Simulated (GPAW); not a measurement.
# GaAs (Pmm2) in GPAW: further runs

Aim: see how the results for GaAs move with the level of theory and the settings. Levels: PBE, BLYP. Tasks: single point, relaxation of cell and atoms.

All numbers are computed with GPAW 26.7.0; they aren't measurements. Logs are shortened: lines on timing, memory, paths and dates and some standing lists are left out, and cuts for length are marked. The log counts tension as positive stress, the text compression.

## (1) Starting point

It takes space group Pmm2 (No. 25, orthorhombic). The conventional cell has a = 2.675 Å, b = 5.269 Å, c = 2.822 Å, α = 90.00°, β = 90.00°, γ = 90.00°. Around As (site symmetry mm2) lie 4 As at 2.68 to 2.82 Å and 2 Ga at 2.82 Å. Ga (site symmetry mm2) has 4 Ga at 2.68 to 2.82 Å and 2 As at 2.82 Å as nearest neighbours.

Measurements of this composition are mostly on another form, of space group No. 216.

## (2) Single point, PBE

File run.py:

```python
from ase.dft.bandgap import bandgap
from ase.io import read, write
from ase.units import Bohr, GPa
from gpaw import GPAW, PW
from gpaw.elf import elf_from_dft_calculation

atoms = read('GaAs.xyz')

calc = GPAW(mode=PW(600),
            xc='PBE',
            kpts={'size': (10, 5, 9), 'gamma': True},
            occupations={'name': 'methfessel-paxton', 'order': 0, 'width': 0.02},
            nbands=11,
            convergence={'density': 1e-05, 'energy': 1e-05},
            maxiter=150,
            txt='gpaw.txt')
atoms.calc = calc
energy = atoms.get_potential_energy()
forces = atoms.get_forces()
stress = atoms.get_stress()
calc.write('gs.gpw')
write('result.traj', atoms)
print(f'Energy: {energy:.6f} eV')
print('Forces (eV/A):')
print(forces.round(4))
print('Stress (GPa):', (stress / GPa).round(3))
print('Fermi level:', round(calc.get_fermi_level(), 4), 'eV')
print(f'Gap: {bandgap(calc)[0]:.4f} eV, direct: {bandgap(calc, direct=True)[0]:.4f} eV')

# fields on the real-space grid
write('density.cube', atoms, data=calc.get_pseudo_density() * Bohr**3)
write('potential.cube', atoms, data=calc.get_electrostatic_potential())
write('elf.cube', atoms, data=elf_from_dft_calculation(calc).data)
```

File GaAs.xyz:

```xyz
2
Lattice="2.6750630000 0.0000000000 0.0000000000 0.0000000000 5.2694780000 0.0000000000 0.0000000000 0.0000000000 2.8221000000" Properties=species:S:1:pos:R:3 pbc="T T T"
As     0.0000000000      0.0000000000      0.0017299473
Ga     0.0000000000      2.6347390000      1.8326350527
```

Potentials or basis: GPAW PAW data sets (gpaw-data 1.2.1), pw.

Command:

```bash
$ OMP_NUM_THREADS=1 python run.py
```

gpaw.txt:

```text
__  _  _
 | _ |_)|_||  |
 |__||  | ||/\| - 26.7.0

Input parameters:
  mode=PW(ecut=600.0),
  convergence={'density': 1e-05, 'energy': 1e-05},
  kpts=MonkhorstPack(size=(10, 5, 9), gamma=True),
  maxiter=150,
  nbands=11,
  occupations=Occupations(name='methfessel-paxton', order=0, width=0.02),
  xc=XC(name='PBE')

Diagonalizing LCAO Hamiltonian
Converting LCAO to pw mode
    .------.
   /|      |
  / |      |
 *Ga.------.
 | /      /
 |/      /
 As-----*

Atoms  # Å, Bohr magnetons
|   | symbol |        x |        y |        z |    initial magnetic moments |
|---|--------|----------|----------|----------|-----------------------------|
| 0 |     As | 0.000000 | 0.000000 | 0.001730 | ( 0.0000,  0.0000,  0.0000) |
| 1 |     Ga | 0.000000 | 2.634739 | 1.832635 | ( 0.0000,  0.0000,  0.0000) |

Unit cell  # Å
| periodic |        x |        y |        z |  lengths |    angles |
|----------|----------|----------|----------|----------|-----------|
|      yes | 2.675063 | 0.000000 | 0.000000 | 2.675063 | 90.000000 |
|      yes | 0.000000 | 5.269478 | 0.000000 | 5.269478 | 90.000000 |
|      yes | 0.000000 | 0.000000 | 2.822100 | 2.822100 | 90.000000 |

Number of symmetries: 4
Symmetry operations  # r_c * U_cc + t_c -> r_c
|   | kind |            matrix            |
|---|------|------------------------------|
| 0 |  E   |  1, 0, 0,  0, 1, 0,  0, 0, 1 |
| 1 |  σ   |  1, 0, 0,  0,-1, 0,  0, 0, 1 |
| 2 |  σ   | -1, 0, 0,  0, 1, 0,  0, 0, 1 |
| 3 |  C2  | -1, 0, 0,  0,-1, 0,  0, 0, 1 |

BZ-sampling:
  Number of BZ points: 450
  Number of IBZ points: 90

  Monkhorst-Pack size: [10, 5, 9]
  Monkhorst-Pack shift: [0.05, 0.0, 0.0]

K-points  # in reciprocal-cell coordinates
|     |                                coordinates |     weight |
|-----|--------------------------------------------|------------|
|   0 | (  0.00000000,   0.00000000,   0.00000000) | 0.00222222 |
|   1 | (  0.00000000,   0.00000000,   0.11111111) | 0.00444444 |
|   2 | (  0.00000000,   0.00000000,   0.22222222) | 0.00444444 |
|   3 | (  0.00000000,   0.00000000,   0.33333333) | 0.00444444 |
|   4 | (  0.00000000,   0.00000000,   0.44444444) | 0.00444444 |
|   5 | (  0.00000000,   0.20000000,   0.00000000) | 0.00444444 |
|   6 | (  0.00000000,   0.20000000,   0.11111111) | 0.00888889 |
|   7 | (  0.00000000,   0.20000000,   0.22222222) | 0.00888889 |
|   8 | (  0.00000000,   0.20000000,   0.33333333) | 0.00888889 |
|   9 | (  0.00000000,   0.20000000,   0.44444444) | 0.00888889 |
| ... |                                            |            |
|  89 | (  0.50000000,   0.40000000,   0.44444444) | 0.00888889 |

Plane wave coefficients: 1347
Cutoff: 600.0 eV

Spin-components: 1 (collinear spins)
Bands:           11
Projectors:      10
Spin-degeneracy: 2
Datatype:        complex128

Parallelization:
  kpt:    1
  domain: 1
  band:   1

Density:
  Valence electrons: 8.0
  Components: 1
  Grid points: [16 30 16]
  Charge: 0.0  # |e|

Potential:
  Grid points: [16 30 16]

species:
  As:
    name:    Arsenic
    Z:       33.0
    valence: 5
    core:    28
    charge:  0.0  # [|e|]
    compensation charges:
      type: gauss
      rc: 0.33  # [Å]
      lmax: 2
    cutoffs:
      filter: 1.87  # [Å]
      core: 2.96  # [Å]
    projectors
    | kind |    occ | energy [eV] | rcut [Å] |
    |------|--------|-------------|----------|
    |   4s |  2.000 |     -14.487 |    1.058 |
    |   4p |  3.000 |      -5.196 |    1.058 |
    |    s |        |      12.725 |    1.058 |
    |    p |        |      22.016 |    1.058 |
    |    d |        |       0.000 |    1.058 |

    Using partial waves for As as LCAO basis

  Ga:
    name:    Gallium
    Z:       31.0
    valence: 3
    core:    28
    charge:  0.0  # [|e|]
    compensation charges:
      type: gauss
      rc: 0.37  # [Å]
      lmax: 2
    cutoffs:
      filter: 2.06  # [Å]
      core: 4.17  # [Å]
    projectors
    | kind |    occ | energy [eV] | rcut [Å] |
    |------|--------|-------------|----------|
    |   4s |  2.000 |      -8.945 |    1.164 |
    |   4p |  1.000 |      -2.580 |    1.164 |
    |    s |        |      18.266 |    1.164 |
    |    p |        |      24.631 |    1.164 |
    |    d |        |       0.000 |    1.164 |

    Using partial waves for Ga as LCAO basis

Reference energy: -114387.645129  # eV

eigensolver:
  PPCG
  Converge bands: occupied
  niter=2

density mixing:
  MSR1-Mixer
  Pratt-step length: 0.05
  Maximum mixing coefficient: 0.75
  Old densities: 10
  SVD Regularization: 0.005
  Good broyden scale: 1.0
  Trust region scale: 1.0
  Backstep threshold: 4.0
  History deletion threshold: 6.0
  Fourier metric: weight=20.0, sigma=0.015

occupation numbers:
  Methfessel-Paxton:
    width: 0.0200  # eV
    order: 0

poisson solver:
  ecut: 4800.0  # eV

xc functional:
  name: PBE with 2 nearest neighbor stencil

convergence criteria:
- Maximum integral of absolute [dens]ity change: 1e-05 electrons / valence electron
- Maximum [total energy] change in last 3 cyles: 1e-05 eV / valence electron
- Maximum integral of absolute [eigenst]ate change: 4e-08 eV^2 / valence electron
maximum number of iterations: 150

SCF iterations
|iter     | |      energy | eigst |  dens |
|---------|-|-------------|-------|-------|
|iter:   1| |   -7.413190 | -0.87 |       |
|iter:   2| |   -7.413546 | -3.16 | -1.22 |
|iter:   3| |   -7.409859 | -3.51 | -1.24 |
|iter:   4| |   -7.410477 | -4.35 | -1.76 |
|iter:   5| |   -7.410486 | -5.45 | -2.62 |
|iter:   6| |   -7.410497c| -6.43 | -3.09 |
|iter:   7| |   -7.410492c| -7.91c| -3.68 |
|iter:   8| |   -7.410492c| -7.53c| -4.30 |
|iter:   9| |   -7.410492c| -8.62c| -5.10c|

Converged in 9 steps
Energy contributions relative to reference atoms: (reference = -114387.645129)

Energy contributions:
  Kinetic:          14.172213
  Coulomb:         -12.500274
  Zero:              0.003185
  External:          0.000000
  Xc:               -9.085591
  Entropy:          -0.000051
  Spinorbit:         0.000000
  ----------------------------
  Free energy:      -7.410518
  Extrapolated:     -7.410492

dipole moment: (-15.785137, -17.529130, -8.390296)  # |e|*Ang

Fermi level: 6.515
Eigenvalues  # (at kpt = [0.000, 0.000, 0.000])
| band index |      eig [eV] | occ [0-2] |
|------------|---------------|-----------|
|          0 |        -7.195 |     2.000 |
|          1 |        -1.217 |     2.000 |
|          2 |         1.057 |     2.000 |
|          3 |        10.386 |     0.000 |
|          4 |        12.163 |     0.000 |
|          5 |        13.530 |     0.000 |
|          6 |        14.333 |     0.000 |
|          7 |        16.521 |     0.000 |
|          8 |        17.597 |     0.000 |
|          9 |        18.237 |     0.000 |
|         10 |        18.617 |     0.000 |

No gap
No difference between direct/indirect transitions

Forces  # eV/Ang
|       x |       y |        z |
|---------|---------|----------|
| 0.00000 | 0.00000 | -0.05352 |  # As   0
| 0.00000 | 0.00000 |  0.05354 |  # Ga   1

Stress tensor  # eV/Ang^3
|        x |         y |         z |
|----------|-----------|-----------|
| 0.004833 |  0.000000 |  0.000000 |
| 0.000000 | -0.003809 |  0.000000 |
| 0.000000 |  0.000000 | -0.003340 |

# Writing to gs.gpw (mode='')
```

Wall time 16 s (1 thread of Arm Neoverse V1, shared host); peak memory 0.17 GiB.

What came out:

| Property | Result |
| --- | --- |
| Free energy | -7.4105 eV |
| Pressure | 0.1 GPa |
| Largest force | 0.054 eV/Å |
| Band gap on the k mesh | none (metal or under the smearing width) |

Forces in eV/Å, atoms in the order of the input:
```
As   0.000  0.000 -0.054
Ga   0.000  0.000  0.054
```

Levels at points of the mesh, in eV from the Fermi level:
```tsv
k point	band 1	band 2	band 3	band 4	band 5	band 6	band 7
(0.00, 0.00, 0.00)	-13.71	-7.73	-5.46	3.87	5.65	7.02	7.82
(0.50, 0.00, 0.00)	-10.23	-6.02	-3.09	-2.36	-1.65	3.57	6.32
```

## (3) Relaxation of cell and atoms, BLYP

File run.py:

```python
from ase.filters import FrechetCellFilter
from ase.io import read, write
from ase.optimize import BFGS
from gpaw import GPAW, PW, setup_paths

setup_paths.insert(0, '.')

atoms = read('GaAs.xyz')

calc = GPAW(mode=PW(600),
            xc='BLYP',
            kpts={'size': (10, 5, 9), 'gamma': True},
            occupations={'name': 'methfessel-paxton', 'order': 0, 'width': 0.01},
            nbands=11,
            convergence={'density': 1e-05, 'forces': 0.0001},
            eigensolver='davidson',
            maxiter=150,
            txt='gpaw.txt')
atoms.calc = calc
opt = BFGS(FrechetCellFilter(atoms), trajectory='relax.traj', logfile='-')
done = opt.run(fmax=0.02, steps=40)
calc.write('gs.gpw')
write('result.traj', atoms)
print('Converged:', done)
print('Cell:', atoms.cell.cellpar().round(4))
print('Volume:', round(atoms.get_volume(), 4))
print(atoms.get_scaled_positions().round(5))
```

GaAs.xyz is that of step 2.

Potentials or basis: PAW data sets generated in the run's folder for this functional, pw.

Command:

```bash
$ gpaw-setup -f BLYP As Ga
$ OMP_NUM_THREADS=1 python run.py
```

Run time: 5.5 min. Hardware: 1 thread of Arm Neoverse V1, shared host; peak memory 0.34 GiB.

It converged, with:

```
Free energy                            : -5.9523 eV
Relaxed volume                         : 22.34 Å³/atom
Relaxed cell                           : a = 2.780 Å, b = 5.674 Å, c = 2.833 Å, α = 90.00°, β = 90.00°, γ = 90.00°
Space group after relaxing (to 0.05 Å) : Pmmm (No. 47)
Energy gained by relaxing              : 72.4 meV/atom
Ionic steps                            : 17
Pressure after relaxing                : 0.0 GPa
Band gap on the k mesh                 : none (metal or under the smearing width)
```

Forces on the atoms (eV/Å):
```
As   0.000  0.000  0.002
Ga   0.000  0.000 -0.002
```

Stress tensor (GPa, compression positive):
```
 0.02  0.00  0.00
 0.00  0.03  0.00
 0.00  0.00 -0.10
```

The path:
```
step  energy change (eV)  largest force (eV/Å)  pressure (GPa)  volume (Å³)
   1              0.0000                0.0856            5.86        39.78
   2             -0.0213                0.0910            4.76        40.41
   3             -0.0727                0.1110            0.44        43.57
   4             -0.0741                0.1126           -0.05        44.04
   5             -0.0748                0.1125           -0.25        44.25
   6             -0.0768                0.1099           -0.55        44.60
   7             -0.0800                0.1007           -0.78        44.94
   8             -0.0846                0.0800           -0.73        45.07
   9             -0.0926                0.1404           -0.35        44.82
  10             -0.1091                0.1038            0.05        44.51
  11             -0.1208                0.0387            0.49        44.26
  12             -0.1244                0.0271            0.34        44.36
  13             -0.1361                0.0188            0.22        44.54
  14             -0.1312                0.0676           -0.18        44.84
  15             -0.1442                0.0027            0.00        44.69
  16             -0.1447                0.0018           -0.03        44.70
  17             -0.1448                0.0022           -0.02        44.68
```

Final structure:
```
CELL_PARAMETERS angstrom
2.77972 0.00000 0.00000
0.00000 5.67359 0.00000
0.00000 0.00000 2.83301
ATOMIC_POSITIONS crystal
As 0.00000 0.00000 0.82293
Ga 0.00000 0.50000 0.82707
```

Levels at points of the mesh, in eV from the Fermi level:
| k point | band 1 | band 2 | band 3 | band 4 | band 5 | band 6 | band 7 |
| --- | --- | --- | --- | --- | --- | --- | --- |
| (0.00, 0.00, 0.00) | -12.94 | -7.64 | -4.68 | 4.29 | 4.88 | 5.90 | 9.46 |
| (0.50, 0.00, 0.00) | -10.11 | -5.14 | -3.72 | -2.06 | -1.47 | 4.19 | 6.24 |

Caveat: the real-space grid changes only in steps as the cell moves.
